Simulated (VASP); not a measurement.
# LaMnO3: single point with PBE

**Measured values to compare with.**

“Pbnm to R3-c phase transformation in (1-x)LaFeO3.xLaMnO3 solid solution due to modifications in structure, octahedral tilt and valence states of Fe-Mn”, 2020, arxiv:2012.13824 reports, for a powder of LaMnO3 at 300 K: band gap 1.35 eV (optical).

The system is LaMnO3.

```xyz
10
Lattice="2.7504 1.5879 4.4253 -2.7504 1.5879 4.4253 0.0000 -3.1759 4.4253" Properties=species:S:1:pos:R:3 pbc="T T T"
La    0.0000    0.0000    3.3190
La    0.0000    0.0000    9.9570
Mn    0.0000    0.0000    6.6380
Mn    0.0000    0.0000    0.0000
O    -1.2193    1.0641    5.5317
O     1.5311    0.5239    5.5317
O    -0.3119   -1.5879    5.5317
O     1.2193   -1.0641    7.7443
O    -1.5311   -0.5239    7.7443
O     0.3119    1.5879    7.7443
```

```json
{"Program": "VASP 6.6.1", "Task": "single point", "Functional": "PBE", "Potentials or basis": "VASP PAW PBE potentials, release 64 (La, Mn_pv, O)", "Cutoff": "520 eV", "k mesh": "6 × 6 × 6", "Occupations": "fermi-dirac, width 0.05 eV", "Spin": "collinear spin, ferromagnetic start", "Starting moments": "[0.0, 0.0, 5.5, 5.5, 0.0, 0.0, 0.0, 0.0, 0.0, 0.0] μB", "Further INCAR settings": "ALGO = Normal; EDIFF = 1e-06; NBANDS = 57"}
```

The pressure is 7.1 GPa and the largest force is 0.083 eV/Å. The band gap on the k mesh is none (metal or under the smearing width) and the net moment is 7.53 μB per cell. The site moments are La +0.03; Mn +3.41; O +0.06 μB and the valence electrons inside the program's atomic spheres are La 8.51; Mn 11.66; O 5.04.

Forces on the atoms (eV/Å):
```
La   0.000  0.000  0.000
La   0.000  0.000  0.000
Mn   0.000  0.000  0.000
Mn   0.000  0.000  0.000
O    0.041  0.072  0.000
O    0.041 -0.072  0.000
O   -0.083  0.000  0.000
O   -0.041 -0.072  0.000
O   -0.041  0.072  0.000
O    0.083  0.000  0.000
```

Stress tensor (GPa, compression positive):
```
7.43 0.00 0.00
0.00 7.43 0.00
0.00 0.00 6.46
```

Levels at points of the mesh, in eV from the Fermi level:
Spin up:
```tsv
k point	band 42	band 43	band 44	band 45	band 46	band 47	band 48	band 49	band 50	band 51
(0.00, 0.00, 0.00)	-1.95	-1.95	-1.51	-1.19	-1.19	1.53	1.53	1.99	1.99	2.05
(0.50, 0.00, 0.00)	-2.28	-2.05	-2.05	0.33	0.33	0.44	0.44	1.92	1.92	1.96
(0.50, 0.50, 0.00)	-2.01	-1.86	-1.77	-1.36	-0.69	0.38	1.88	1.90	1.92	1.98
(0.50, 0.50, 0.50)	-2.14	-2.14	-2.14	0.29	0.29	0.29	0.29	2.03	2.03	2.03
```
Spin down:
| k point | band 34 | band 35 | band 36 | band 37 | band 38 | band 39 | band 40 | band 41 | band 42 | band 43 |
| --- | --- | --- | --- | --- | --- | --- | --- | --- | --- | --- |
| (0.00, 0.00, 0.00) | -3.41 | -3.41 | -3.00 | -3.00 | -2.83 | -0.20 | -0.19 | -0.19 | 1.03 | 1.03 |
| (0.50, 0.00, 0.00) | -3.81 | -3.60 | -3.60 | -3.15 | -3.15 | 0.69 | 0.69 | 0.74 | 0.74 | 0.93 |
| (0.50, 0.50, 0.00) | -4.05 | -3.84 | -3.46 | -3.42 | -2.95 | -0.15 | 0.75 | 0.83 | 1.05 | 1.26 |
| (0.50, 0.50, 0.50) | -3.75 | -3.72 | -3.72 | -3.72 | -3.72 | 0.83 | 0.83 | 0.84 | 0.84 | 0.84 |

Run time: 9.8 min on 1 thread of AMD EPYC 9R45 96-Core Processor (Zen 5) (shared host), peak memory 0.5 GiB.

Measured gap of LaMnO3: 1.35 eV (optical; 300 K; powder; “Pbnm to R3-c phase transformation in (1-x)LaFeO3.xLaMnO3 solid solution due to modifications in structure, octahedral tilt and valence states of Fe-Mn”, 2020, arxiv:2012.13824). This calculation gives 0.00 eV (-1.35 eV). So large a miss can be the level of theory's own, or it may mean another phase, state or a wrong row. Spin-orbit coupling on La is left out. The value is that of PBE on a finite k mesh, which can miss the band edges, without temperature or zero-point motion. Semilocal functionals fall short of measured gaps as a rule. The run's magnetic order (collinear spin, ferromagnetic start) needn't be the measured crystal's.

Caveat: semilocal functionals often make such compounds metallic where correlation or magnetic order opens a gap, which also shifts bond lengths; only a ferromagnetic start was run, and an antiferromagnetic order may lie lower in energy. Spin-orbit coupling is left out, which matters for the levels of La.
